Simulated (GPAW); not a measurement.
Runs of GPAW 26.7.0 on AlAs. The structure is cubic, space group F-43m (No. 216). Conventional cell: a = 5.661 Å, b = 5.661 Å, c = 5.661 Å, α = 90.00°, β = 90.00°, γ = 90.00°. Around As (site symmetry -43m) lie 4 Al at 2.45 Å. Al (site symmetry -43m) is surrounded by 4 As at 2.45 Å. 

```csv
task,level,potentials or basis,spin,k mesh,cutoff (eV),smearing,eigensolver,maxiter,response ecut,frequency,extrapolate,mesh quality,gap on the mesh (eV),pressure (GPa),V0 of scaled cells (Å³/atom),B0 (GPa)
equation of state,OLYP,"PAW data sets generated in the run's folder for this functional, pw",off,8 × 8 × 8,600,fermi-dirac 0.05 eV,davidson,150,-,-,-,not flagged,-,-,23.85,(a)
band structure,PBEsol,"PAW data sets generated in the run's folder for this functional, pw","SOC, no magnetisation",8 × 8 × 8,600,fermi-dirac 0.05 eV,-,150,-,-,-,not flagged,1.22,0.9,-,-
band structure,mBEEF,"GPAW PAW data sets (gpaw-data 1.2.1), pw","SOC, no magnetisation",8 × 8 × 8,600,fermi-dirac 0.05 eV,-,150,-,-,-,not flagged,1.91,0.7,-,-
equation of state,revPBE+D3(BJ),"the program's PAW data sets (release 1.2.1) made for this functional, pw",off,8 × 8 × 8,600,fermi-dirac 0.05 eV,-,150,-,-,-,not flagged,-,-,22.47,76
single point,PBEsol,"PAW data sets generated in the run's folder for this functional, pw",off,7 × 7 × 7,500,fermi-dirac 0.05 eV,-,80,-,-,-,not flagged,1.43,0.9,-,-
equation of state,PBEsol+D3,"PAW data sets generated in the run's folder for this functional, pw",off,8 × 8 × 8,600,fermi-dirac 0.05 eV,-,150,-,-,-,not flagged,-,-,(b),75
```

Alike in all rows: cell as given.

Question: Fill in the values left out.

Answer: (a) 64; (b) 22.59.

Caveats: spin-orbit coupling was added after a scalar SCF, so levels and gaps hold it while energy, forces, pressure and moments don't (some runs); this program's spin-orbit splittings come out too wide for heavy elements (some runs); the PAW data sets were made with another functional, which shifts forces and pressure a little (some runs); the cutoff is short for stress and forces, so pressures can be off by a GPa or more (some runs); an odd mesh through Γ misses points on the zone boundary, where band edges often lie (some runs).

A k mesh can miss the band edges, and rows without SOC leave out spin-orbit coupling on As.

Runs at the PBE level aren't shown here.

Wall time of the runs with 2 atoms in the input: PBEsol single point, 9.4 s; PBEsol band structure, 29 s; OLYP equation of state, 71 s; revPBE+D3(BJ) equation of state, 74 s; PBEsol+D3 equation of state, 76 s; mBEEF band structure, 2.3 min. They ran on one thread of Arm Neoverse V1. Each time covers all that its run computed. The hosts were shared with other jobs, which can slow a run.
